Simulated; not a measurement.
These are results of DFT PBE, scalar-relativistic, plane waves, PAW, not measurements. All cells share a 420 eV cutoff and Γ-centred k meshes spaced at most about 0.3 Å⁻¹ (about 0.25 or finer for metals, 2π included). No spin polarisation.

Temperature and zero-point effects are left out.

Question: Which of these relaxed structures of BiBr₃ is the lowest in energy?
A.

```
Bi Br
1.0
     7.27629    0.00000    0.00000
     0.00000    7.27629    0.00000
     0.00000    0.00000    4.70721
Bi Br
2 6
Direct
  0.00000 0.50000 0.00000
  0.50000 0.00000 0.00000
  0.16740 0.66740 0.50000
  0.83260 0.33260 0.50000
  0.33260 0.16740 0.50000
  0.66740 0.83260 0.50000
  0.50000 0.50000 0.00000
  0.00000 0.00000 0.00000
```

B.

```
Bi Br
1.0
     0.00000    3.75712    3.75712
     3.75712    0.00000    3.75712
     3.75712    3.75712    0.00000
Bi Br
1 3
Direct
  0.00000 0.00000 0.00000
  0.50000 0.50000 0.50000
  0.25000 0.25000 0.25000
  0.75000 0.75000 0.75000
```

C.

```
Bi Br
1.0
     6.27824    0.00000    0.00000
    -3.13912    5.43711    0.00000
     0.00000    0.00000    3.73498
Bi Br
1 3
Direct
  0.00000 0.00000 0.50000
  0.50000 0.00000 0.50000
  0.00000 0.50000 0.50000
  0.50000 0.50000 0.50000
```

D.

```
Bi Br
1.0
     4.77006    0.00000    0.00000
     0.00000    4.77006    0.00000
     0.00000    0.00000    4.77006
Bi Br
1 3
Direct
  0.00000 0.00000 0.00000
  0.00000 0.50000 0.50000
  0.50000 0.00000 0.50000
  0.50000 0.50000 0.00000
```

Answer: A. The next of these, B, lies 110 meV/atom higher. Forms: A P4/mbm; B BiF3 (D0_3) type, Fm-3m; D Pm-3m; C P6/mmm. Counting Br atoms around Bi (those within 1.25 times the shortest such distance or 1.15 times the sum of covalent radii; a plus sign parts nearer from farther groups; the shortest distance is added where it is long for a bond): A has Bi 4+4; B has Bi 8+6 from 3.3 Å; D has Bi 12 from 3.4 Å; C has Bi 6. All come from invented guesses. The lowest form computed isn't among them: it has space group C2/m (No. 12), 43.4 Å³/atom, is reached from a cell as deposited in COD and lies 0.47 eV/atom below the best shown.

No dispersion correction is applied, so the spacing and binding between layers, chains or molecules are poorly described (P4/mbm), and this can change margins and order among such cells. These runs have no spin–orbit coupling, which can matter for Bi. Cells relaxed within their symmetry can be saddle points. Some structure types and database cells were kept out of the candidates from the start, so a known form may be missing.
